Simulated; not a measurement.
**A vibration from a frozen displacement in NbRu**

Method: DFT PBEsol, scalar-relativistic, plane waves, PAW. Settings: plane waves to 420 eV, k-mesh 16×16×14 (Γ-centred), Gaussian smearing 0.15 eV. No spin polarisation. Energies are free energies at this smearing, counted from the undisturbed cell; pressure is positive in compression.

Reference structure (as given, not relaxed at this level; it stands at 4.6 GPa, and it needn't be the usual structure):

```
Nb Ru
1.0
     3.00000    0.00000    0.00000
     0.00000    3.00000    0.00000
     0.00000    0.00000    3.38000
Nb Ru
1 1
Direct
  0.00000 0.00000 0.00000
  0.50000 0.50000 0.50000
```

Every Nb atom is moved by x along the Cartesian unit vector (1.000, 0.000, 0.000); the cell and all other atoms stay fixed. The cell's volume is 30.42 Å³; the moved atoms weigh 92.906 u together and the others 101.070 u. Some rows repeat others by symmetry and weren't run.

| x (Å) | ΔE (meV/cell) | total force on the moved atoms along the move (eV/Å) | pressure (GPa) |
| --- | --- | --- | --- |
| -0.2000 | 96.42 | 0.9399 | 7.2867 |
| -0.1750 | 74.31 | 0.8284 | 6.6816 |
| -0.1500 | 55.00 | 0.7168 | 6.1501 |
| -0.1250 | 38.47 | 0.6048 | 5.6912 |
| -0.1000 | 24.78 | 0.4901 | 5.3074 |
| -0.0750 | 14.00 | 0.3713 | 5.0037 |
| -0.0500 | 6.24 | 0.2491 | 4.7845 |
| -0.0250 | 1.56 | 0.1250 | 4.6522 |
| 0.0000 | 0.00 | 0.0000 | 4.6080 |
| 0.0250 | 1.56 | -0.1250 | 4.6522 |
| 0.0500 | 6.24 | -0.2491 | 4.7845 |
| 0.0750 | 14.00 | -0.3713 | 5.0037 |
| 0.1000 | 24.78 | -0.4901 | 5.3074 |
| 0.1250 | 38.47 | -0.6048 | 5.6912 |
| 0.1500 | 55.00 | -0.7168 | 6.1501 |
| 0.1750 | 74.31 | -0.8284 | 6.6816 |
| 0.2000 | 96.42 | -0.9399 | 7.2867 |

Question: What frequency belongs to this motion?

Answer: The force constant is k = −dF/dx = 5.000 eV/Å², from the parabola through x = -0.0250, 0 and 0.0250. In every cell the moved atoms swing against the rest, so the mass is μ = m₁m₂/(m₁ + m₂) = 48.408 u, and ν̃ = 521.5 cm⁻¹ × √(|k|/μ) = 168 cm⁻¹, at this cell's pressure of 4.6 GPa. To first order in x, and within 1 %, the force on every atom lies along the move and, within each of the two groups, in proportion to the atom's mass, so this is itself a mode at the zone centre of this cell.

Question: How far does the harmonic law reach?

Answer: At x = -0.200 Å, kx²/2 = 100.00 meV against the computed 96.42 meV (-3.6 %): the well is still close to harmonic there.

Question: The pressure changes with x². What does that say about the frequency under compression?

Answer: With E = k(V)x²/2, k ∝ V^(−2γ) and x scaling with the cell as V^(1/3), P − P0 = −∂E/∂V = (2γ − 2/3) ΔE/V. At x = 0.0500 Å, V(P − P0) = 30.42 × 0.17647 / 160.2 eV = 33.50 meV and ΔE = 6.24 meV, so γ = 1/3 + V(P − P0)/(2ΔE) = 3.02. This is the Grüneisen parameter of the motion under uniform scaling of the cell: shrinking the cell evenly by 1 % in volume raises the frequency by about 3.02 %.

In a metal these slopes depend on the k mesh and the smearing.

Cost: 9 of the runs behind this (PBEsol single point; inputs of 2 atoms) took 11 to 44 s of wall time each (median 31 s), on one thread of Arm Neoverse V1 or Arm Neoverse V2. Launch command: `dft run input.yaml --threads 1 --pin off --max-ram 2560MiB --backend cpu --events-out ev --progress --plain --runs-dir out`. The hosts were shared with other jobs. The program was a development build.
